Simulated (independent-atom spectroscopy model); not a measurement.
**MoP: calculated X-ray and electron spectroscopy data**

Density 7.342 g/cm³ (from a cell in the Crystallography Open Database); formula mass 127 g/mol; mass fractions Mo 75.6 %, P 24.4 %.

**Microprobe k-ratios.** k-ratios are calculated against notional pure-element standards by Monte Carlo with 8000 tracks; absorption is included, secondary fluorescence is not, and H to Be give no line.

Beam 15 keV at normal incidence, take-off angle 40°.

```
 line  mass share (%)  k-ratio  k / mass fraction  escaping fraction  mean depth (nm)
Mo Lα            75.6    0.666               0.88               0.78              230
 P Kα            24.4    0.247               1.01               0.82              230
```

**Electron backscattering and penetration.** Monte Carlo simulation with 6000 electron tracks, free-atom Dirac elastic cross sections and the Joy-Luo stopping power; no straggling, secondaries or channelling.

Beam tilt 45° from the normal.

```csv
beam (keV),backscatter coefficient,mean exit energy / beam energy,depth holding 99 % of tracks (nm),median deposition depth (nm),radius holding 90 % of exits (nm)
10,0.43,0.74,380,110,230
30,0.45,0.75,2300,660,1400
50,0.43,0.76,5400,1600,3300
```

Timing: of two timed runs behind this (inputs of 2 atoms), the shorter needed 0.72 s of wall time and the longer 2.9 s, on one thread of Intel Xeon at 2.6 GHz (Ice Lake). The hosts were shared with other jobs, which can slow a run.
